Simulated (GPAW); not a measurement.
ZrS:

```
Zr S
1.0
     0.00000    2.62500    2.62500
     2.62500    0.00000    2.62500
     2.62500    2.62500    0.00000
Zr S
1 1
Direct
  0.00000 0.00000 0.00000
  0.50000 0.50000 0.50000
```

```yaml
Program: GPAW 26.7.0
Task: relaxation of cell and atoms
Functional: PBEsol
Dispersion: D3(BJ)
Potentials_or_basis: PAW data sets generated in the run's folder for this functional
Cutoff: 600 eV
Basis: pw
k_mesh: 9 × 9 × 9
Occupations: fermi-dirac, width 0.05 eV
Spin: no spin polarisation
```

At the start: pressure -11.4 GPa; volume 18.09 Å³/atom.

How do energy, volume and symmetry change on relaxing?

Over 4 steps the energy falls by 55.9 meV/atom and the volume is 16.62 Å³/atom (-8.1 %); space group Fm-3m (No. 225, to 0.05 Å).

Step by step:
```csv
step,energy change (eV),largest force (eV/Å),pressure (GPa),volume (Å³)
1,0.0000,0.0000,-11.39,36.18
2,-0.0599,0.0000,-8.20,35.19
3,-0.1109,0.0000,1.09,33.00
4,-0.1118,0.0000,-0.08,33.24
```

Final structure:
```cif
data_structure
_symmetry_space_group_name_H-M 'P 1'
_symmetry_Int_Tables_number 1
_cell_length_a 3.6090
_cell_length_b 3.6090
_cell_length_c 3.6090
_cell_angle_alpha 60.000
_cell_angle_beta 60.000
_cell_angle_gamma 60.000
_cell_volume 33.24
loop_
_atom_site_label
_atom_site_type_symbol
_atom_site_fract_x
_atom_site_fract_y
_atom_site_fract_z
_atom_site_occupancy
Zr1 Zr 0.00000 0.00000 0.00000 1
S1 S 0.50000 0.50000 0.50000 1
```

Caveat: the real-space grid changes only in steps as the cell moves; pairwise dispersion overbinds metals, which lowers pressure and volume.

The PBEsol+D3(BJ) cell relaxation behind this (2 atoms in its input) took 57 s of wall time on one thread of Arm Neoverse V2. The host was shared with other jobs.
